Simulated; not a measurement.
Relaxed bulk SrCl$_{2}$:

```xyz
3
Lattice="0.0000 3.4976 3.4976 3.4976 0.0000 3.4976 3.4976 3.4976 0.0000" Properties=species:S:1:pos:R:3 pbc="T T T"
Sr    0.0000    0.0000    0.0000
Cl    1.7488    1.7488    1.7488
Cl    5.2464    5.2464    5.2464
```

Miller indices refer to the conventional cell of Fm-3m (No. 225), a = 6.995 Å, b = 6.995 Å, c = 6.995 Å, α = 90.00°, β = 90.00°, γ = 90.00°. The bulk's gap is 5.94 eV.

The (111) slab of 8 planes, 10.1 Å thick with 15 Å of vacuum as cut; outer planes Cl (top) and Cl (bottom).

The calculation used an electronic-structure code, DFT r2SCAN, scalar-relativistic, plane waves, PAW. Settings: cutoff 500 eV, Γ-centred mesh 6×6×1 on the computed 8-atom cell, Gaussian smearing of 0.05 eV; no spin polarisation. A dipole correction removes the field between periodic images along c.

The slab isn't stoichiometric (SrCl3), so its surface energy depends on the chemical potentials; it is given with the excess atoms taken from the element's standard state, a limit at which the compound may itself be unstable, so the figure can be too low. This cut of an insulator is polar or leaves open shells, so the slab is metallic here; real surfaces compensate by reconstruction or adsorbates.

With the atoms at the bulk's places:

- Surface energy with the excess atoms taken from the elements: 1.16 J/m²
- Gap of the slab on the mesh: none (metal or semimetal)
- Work function: 8.86 eV

(1) What changes when all atoms relax within this surface cell and its symmetry?

Spin polarisation was left out, and a magnetic state may lie lower.

## Answers

(1) The energy falls by 0.038 J/m² a face, and the largest move is 0.14 Å.

```yaml
Surface_energy_with_the_excess_atoms_taken_from_the_elements: 1.12 J/m²
Gap_of_the_slab_on_the_mesh: none (metal or semimetal)
Work_function: 8.83 eV
```

```
plane (bottom to top) atoms spacing to next, bulk (Å) relaxed (Å) change (%)
                    1     Cl                      2.019        1.923        -4.8
                    2     Cl                      1.010        0.915        -9.4
                    3     Sr                      1.010        1.066        +5.6
                    4     Cl                      2.019        2.007        -0.6
                    5     Cl                      1.010        1.066        +5.6
                    6     Sr                      1.010        0.915        -9.4
                    7     Cl                      2.019        1.923        -4.8
                    8     Cl
```

Timing: 5 of the runs behind this took 7.4 s to 3.6 min of wall time each (median 39 s), on one thread of Arm Neoverse V2 (where recorded). For example: r2SCAN cell relaxation (3 atoms), 11 s; r2SCAN single point (8 atoms), 58 s; r2SCAN relaxation (8 atoms), 3.6 min. The times give a sense of scale, and aren't a controlled comparison. Some hosts were shared with other jobs. The program was a development build.
